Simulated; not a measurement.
The system is Te2Pd (Merenskyite).

```
CELL_PARAMETERS angstrom
4.03650 0.00000 0.00000
-2.01825 3.49571 0.00000
0.00000 0.00000 5.12620
ATOMIC_POSITIONS crystal
Te 0.66667 0.33333 0.75000
Te 0.33333 0.66667 0.25000
Pd 0.00000 0.00000 0.00000
```

Below is the output of the program for this cell. Logs are shortened: lines on timing, memory, paths and dates and some standing lists are left out, and cuts for length are marked.

```text
Warning: RAYON_NUM_THREADS=2 ignored (pool sized by the plan → 2); use --threads N
scf.n_extra_bands = 7 over 50 filled bands (N_el = 50.0): the run solves 57 bands
Engine: dft, x86_64-unknown-linux-gnu
Pseudopotentials: kind: paw_fr
Pseudopotential: Te, paw_fr, valence charge 16, recommended cutoff 420 eV (normal), Te.paw#standard-fr
Pseudopotential: Pd, paw_fr, valence charge 18, recommended cutoff 420 eV (normal), Pd.paw#standard-fr
Functional definition: PBE
  parameter kappa = 0.804
  parameter beta = 0.06672455060314922
  exchange = pbe_x(kappa = kappa, mu = beta*pi^2/3)
  correlation = pbe_c(beta = beta)
non-collinear run that drives no moment, with spin-orbit: no starting moment large enough to seed its density (crystal.atoms[].spin), no starting occupations that ask for one, no magnetisation constraint and no magnetic field, so the semilocal B_xc is pinned to zero
Crystal: 3 atoms, lattice volume = 72.333 Å³
Basis set: ecut = 420 eV, 1409 PW (Γ), exchange–correlation on 54×54×72 points (8 copies of the dense FFT grid, shifted against one another)
Bands: 57, of which v1, the nominal top of the filled ones, is band 50 counted from 1 (49 counted from 0)
Symmetry: 12 space group operations + 12 with time reversal
[... 48 lines left out ...]
  E_paw        = -13082.471393  (= ΣΔE_a)
  E_vpaw       = -1089.476235  (= ΣTr[D̂ρ^β])
  E_aug_tail   = -0.000126  (compensation charges beyond the density's cutoff)
  E_ewald      = -5666.981118
  E_smearing   = -0.016155  (= −TS)
  E_closure    = -0.000000  (closes the sum)
  Σ components = -20941.118003   (vs F -20941.118003, Δ=0.00e0)
--- Forces (eV/Å), atoms counted from 1 ---
  atom   1  Te    -0.00000000     0.00000000    -0.95634094
  atom   2  Te     0.00000000    -0.00000000     0.95634094
  atom   3  Pd    -0.00000000     0.00000000     0.00000000
  max |Σ_I F_I| component: 1.45e-19 eV/Å
--- Stress (GPa, compression-positive) ---
        7.302923      -0.000000       0.000000
        0.000000       7.302923       0.000000
        0.000000       0.000000       6.445311
  P = ⅓ Tr σ = 7.0171 GPa (70.171 kbar)
--- Band table (eV; the first three rows and the last of 24) ---
  k-point 0: bands = ["-72.2199", "-72.2199", "-41.0606", "-41.0606", "-36.6364", "-36.6364", "-36.5479", "-36.5479", "-25.0685", "-25.0685", "-25.0564", "-25.0564", "-25.0478", "-25.0478", "-25.0408", "-25.0408", "-23.6032", "-23.6032", "-23.6030", "-23.6030", "-23.5959", "-23.5959", "-23.5811", "-23.5811", "-23.5774", "-23.5774", "-23.5750", "-23.5750", "-0.5505", "-0.5505", "2.8712", "2.8712", "6.8572", "6.8572", "7.6637", "7.6637", "7.6786", "7.6786", "9.4260", "9.4260", "9.5219", "9.5219", "10.7764", "10.7764", "12.4490", "12.4490", "13.2946", "13.2946", "13.8358", "13.8358", "14.1591", "14.1591", "15.0050", "15.0050", "16.1598", "16.1598", "18.4108"]
  k-point 1: bands = ["-72.2199", "-72.2199", "-41.0606", "-41.0606", "-36.6364", "-36.6364", "-36.5479", "-36.5479", "-25.0668", "-25.0668", "-25.0580", "-25.0580", "-25.0470", "-25.0470", "-25.0416", "-25.0416", "-23.6024", "-23.6024", "-23.6001", "-23.6001", "-23.5975", "-23.5975", "-23.5842", "-23.5842", "-23.5774", "-23.5774", "-23.5739", "-23.5739", "-0.2637", "-0.2637", "2.0528", "2.0528", "7.6469", "7.6469", "7.7163", "7.7163", "7.9144", "7.9144", "9.4260", "9.4260", "9.5039", "9.5039", "10.8493", "10.8493", "12.1265", "12.1265", "12.8965", "12.8965", "13.7326", "13.7326", "14.4114", "14.4114", "14.7313", "14.7313", "16.6786", "16.6786", "18.8775"]
  k-point 2: bands = ["-72.2199", "-72.2199", "-41.0606", "-41.0606", "-36.6364", "-36.6364", "-36.5479", "-36.5479", "-25.0635", "-25.0635", "-25.0612", "-25.0612", "-25.0458", "-25.0458", "-25.0429", "-25.0429", "-23.6006", "-23.6006", "-23.6003", "-23.6003", "-23.5942", "-23.5942", "-23.5902", "-23.5902", "-23.5773", "-23.5773", "-23.5730", "-23.5730", "0.2959", "0.2959", "1.1030", "1.1030", "7.7346", "7.7346", "7.7550", "7.7550", "8.8523", "8.8523", "9.4633", "9.4633", "9.4874", "9.4874", "11.0519", "11.0519", "12.1326", "12.1326", "12.2499", "12.2499", "12.6398", "12.6398", "14.8148", "14.8148", "15.2187", "15.2187", "17.7080", "17.7080", "18.4473"]
  k-point 23: bands = ["-72.2198", "-72.2198", "-41.0614", "-41.0614", "-36.6387", "-36.6387", "-36.5485", "-36.5485", "-25.0630", "-25.0630", "-25.0617", "-25.0617", "-25.0437", "-25.0437", "-25.0421", "-25.0421", "-23.6028", "-23.6028", "-23.5981", "-23.5981", "-23.5931", "-23.5931", "-23.5881", "-23.5881", "-23.5744", "-23.5744", "-23.5733", "-23.5733", "1.6961", "1.6961", "1.7104", "1.7104", "7.2231", "7.2231", "7.3636", "7.3636", "8.1685", "8.1685", "9.1055", "9.1055", "9.2702", "9.2702", "9.4729", "9.4729", "9.7338", "9.7338", "10.4339", "10.4339", "10.4811", "10.4811", "15.4200", "15.4200", "15.7202", "15.7202", "20.2401", "20.2401", "20.4029"]
```

Task: Write the input and the command behind it.

Result: Band structure with PBE, spin-orbit coupling, no magnetisation. The files as run (others can give the same):

input.yaml
```yaml
crystal:
  lattice:
    - [4.0365, 0.0, 0.0]
    - [-2.01825, 3.4957115424, 0.0]
    - [0.0, 0.0, 5.1262]
  atoms:
    - { symbol: Te, position: [0.6666666667, 0.3333333333, 0.75] }
    - { symbol: Te, position: [0.3333333333, 0.6666666667, 0.25] }
    - { symbol: Pd, position: [0.0, 0.0, 0.0] }
hamiltonian:
  xc: pbe
  pseudopotentials: { kind: paw_fr }
magnetization:
  noncollinear: true
  spin_orbit: true
kpoints:
  mp_grid: { grid: [6, 6, 4] }
  band_path:
    path:
      - [[0.0, 0.0, 0.0], [0.5, 0.0, 0.0], [0.3333333333, 0.3333333333, 0.0], [0.0, 0.0, 0.0], [0.0, 0.0, 0.5], [0.5, 0.0, 0.5], [0.3333333333, 0.3333333333, 0.5], [0.0, 0.0, 0.5]]
      - [[0.5, 0.0, 0.5], [0.5, 0.0, 0.0]]
      - [[0.3333333333, 0.3333333333, 0.0], [0.3333333333, 0.3333333333, 0.5]]
    npoints: 14
scf:
  occupations: { method: fermi_dirac, width: 0.05 }
  n_extra_bands: 7
output:
  forces: true
  stress: true
  eigenvalues: true
  fatbands: true
```

Potentials or basis: built-in PAW.
The run is started by
```sh
$ dft run input.yaml --threads 2 --pin off --max-ram 5632MiB --backend cpu --events-out ev --progress --plain --runs-dir out
```

Caveat: the cell's inner coordinates are idealised or old, which leaves forces on the atoms.

The PBE band structure with spin-orbit coupling behind this (3 atoms in its input) took 96 s of wall time on 2 threads of Intel Xeon at 2.5 GHz (Skylake/Cascade Lake), with a peak memory of 0.81 GiB. The host was shared, and the program was a development build.
